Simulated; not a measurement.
A 4-atom cell of BP (P6_3mc) from a materials database, relaxed with r2SCAN: the symmetry is P6_3mc (No. 186, hexagonal); a = 3.191 Å, c = 5.295 Å in the conventional setting, 11.67 Å³ an atom. Around B lie 4 P at 1.96–1.98 Å; around P lie 4 B at 1.96–1.98 Å. One-shot G0W0@r2SCAN in a plane-wave code on a 6×6×4 mesh (contour deformation, no spin-orbit coupling), from an r2SCAN gap of 1.190 eV over the mesh points (the G0W0 gap is indirect on the mesh); the number N of bands summed and the screening cutoff rise together. Spin-unpolarised throughout; all numbers are computed.

```
  N  cutoff (eV)  1000/N  G0W0 gap (eV)
 83           80  12.048          1.543
183          140   5.464          1.728
```

**Question.** Lay a straight line in 1000/N through these rows.

**Answer.** The slope is -0.0281 eV per unit of 1000/N and the intercept 1.882 eV.

**Question.** Predict the gap at N = 330 (210 eV).

**Answer.** 1.882 + (-0.0281) × 3.030 = 1.797 eV; the run gives 1.805 eV, +0.008 eV from the line.

**Question.** With that run's result added, what limit do the last two rows suggest?

**Answer.** Their slope is (1.805 − 1.728)/(3.030 − 5.464) = -0.0316, which meets 1/N = 0 at 1.90 eV, against 1.882 eV from the first line. The slope steepens, so 1/N isn't yet asymptotic and the true limit probably lies higher still; the k mesh isn't extrapolated.

Timing: 3 timed runs behind this (inputs of 4 atoms) needed 27 s to 6.8 min of wall time each, on 2 threads of Arm Neoverse V2. Launch command: `dft run input.yaml --threads 2 --pin off --max-ram 3686MiB --backend cpu --events-out ev --progress --plain --runs-dir out`. The hosts were shared, so the times are rough. The program was a development build.
